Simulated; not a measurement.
Relaxed bulk YAu:

```cif
data_structure
_symmetry_space_group_name_H-M 'Pm-3m'
_symmetry_Int_Tables_number 221
_cell_length_a 3.5497
_cell_length_b 3.5497
_cell_length_c 3.5497
_cell_angle_alpha 90.000
_cell_angle_beta 90.000
_cell_angle_gamma 90.000
_cell_volume 44.73
loop_
_atom_site_label
_atom_site_type_symbol
_atom_site_symmetry_multiplicity
_atom_site_Wyckoff_symbol
_atom_site_fract_x
_atom_site_fract_y
_atom_site_fract_z
_atom_site_occupancy
Y1 Y 1 b 0.50000 0.50000 0.50000 1
Au1 Au 1 a 0.00000 0.00000 0.00000 1
```

Miller indices refer to the conventional cell of Pm-3m (No. 221), a = 3.550 Å, b = 3.550 Å, c = 3.550 Å, α = 90.00°, β = 90.00°, γ = 90.00°.

Consider the (110) slab of 5 planes, 10.0 Å thick with 15 Å of vacuum as cut; outer planes YAu (top) and YAu (bottom), all atoms relaxed.

Computed with DFT PBEsol, scalar-relativistic, plane waves, PAW. Cutoff 420 eV; k points 10×7×1 on the computed 10-atom cell (Γ-centred); Gaussian smearing, width 0.10 eV; no spin polarisation. A dipole correction removes the field between periodic images along c.

Task: Estimate the surface energy (mean of both faces).

Result: 1.10 J/m².

Task: Give the work function.

Result: 3.37 eV.

Task: The top two planes lie 2.510 Å apart in the bulk. How does relaxation change this?

Result: The spacing becomes 2.376 Å (-5.3 %), and the top plane rumples by 0.240 Å.

Spin-orbit coupling is left out, which matters for the bands of heavy elements.

Wall times, where recorded: PBEsol cell relaxation (2 atoms), 12 s on one thread of Arm Neoverse V2; PBEsol single point (2 runs, 2 to 10 atoms), 3.7 s to 2 min each on one thread (processor not recorded); PBEsol relaxation (10 atoms), 9.1 min on one thread (processor not recorded). Each time covers all that its run computed. Some hosts were shared, and the program was a development build.
